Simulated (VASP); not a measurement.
Crystal: SiO2 (Quartz).

```
Si O
1.0
     4.88240    0.00000    0.00000
    -2.44120    4.22828    0.00000
     0.00000    0.00000    5.37081
Si O
3 6
Direct
  0.53018 0.00000 0.33333
  0.00000 0.53018 0.66667
  0.46982 0.46982 0.00000
  0.14505 0.41279 0.88150
  0.58721 0.73226 0.21483
  0.26774 0.85495 0.54817
  0.41279 0.14505 0.11850
  0.73226 0.58721 0.78517
  0.85495 0.26774 0.45183
```

The cell isn't the ideal one: a relaxed cell with its volume scaled by 0.96.

| Item | Value |
| --- | --- |
| Program | VASP 6.6.1 |
| Task | relaxation of shape and atoms at fixed volume |
| Functional | PBEsol |
| Potentials or basis | VASP PAW PBE potentials, release 64 (Si, O) |
| Cutoff | 600 eV |
| k mesh | 6 × 6 × 5 |
| Occupations | gaussian, width 0.03 eV |
| Spin | no spin polarisation |

At the start: pressure 8.4 GPa; volume 12.32 Å³/atom.

Question: How do energy, volume and symmetry change on relaxing?

Answer: Over 13 steps the energy falls by 10.8 meV/atom; space group P3_121 (No. 152, to 0.05 Å).

Step by step:
| step | energy change (eV) | largest force (eV/Å) | pressure (GPa) |
| --- | --- | --- | --- |
| 1 | 0.0000 | 0.4742 | 8.37 |
| 2 | -0.0496 | 0.2569 | 5.99 |
| 3 | -0.0674 | 0.1662 | 3.43 |
| 4 | -0.0794 | 0.1523 | 2.89 |
| 5 | -0.0940 | 0.1900 | 1.26 |
| 6 | -0.0765 | 0.5996 | 0.95 |
| 7 | -0.0954 | 0.0701 | 1.17 |
| 8 | -0.0968 | 0.0336 | 1.28 |
| 9 | -0.0973 | 0.0146 | 1.39 |
| 10 | -0.0973 | 0.0534 | 1.39 |
| 11 | -0.0973 | 0.0248 | 1.39 |
| 12 | -0.0974 | 0.0159 | 1.38 |
| 13 | -0.0975 | 0.0052 | 1.37 |

Final structure:
```
CELL_PARAMETERS angstrom
4.87510 0.00000 0.00000
-2.43755 4.22196 0.00000
0.00000 0.00000 5.38690
ATOMIC_POSITIONS crystal
Si 0.53674 0.00000 0.33333
Si 0.00000 0.53674 0.66667
Si 0.46326 0.46326 0.00000
O 0.13060 0.40943 0.89039
O 0.59057 0.72117 0.22373
O 0.27883 0.86940 0.55706
O 0.40943 0.13060 0.10961
O 0.72117 0.59057 0.77627
O 0.86940 0.27883 0.44294
```

Caveat: the PAW data sets were made with another functional, which shifts forces and pressure a little.

The PBEsol relaxation behind this (9 atoms in its input) took 2.6 min of wall time on 4 MPI ranks of Intel Xeon 6975P-C (Granite Rapids). Command: `mpirun -np 4 vasp_std > vasp.out`. The host was shared with other jobs, which can slow a run.
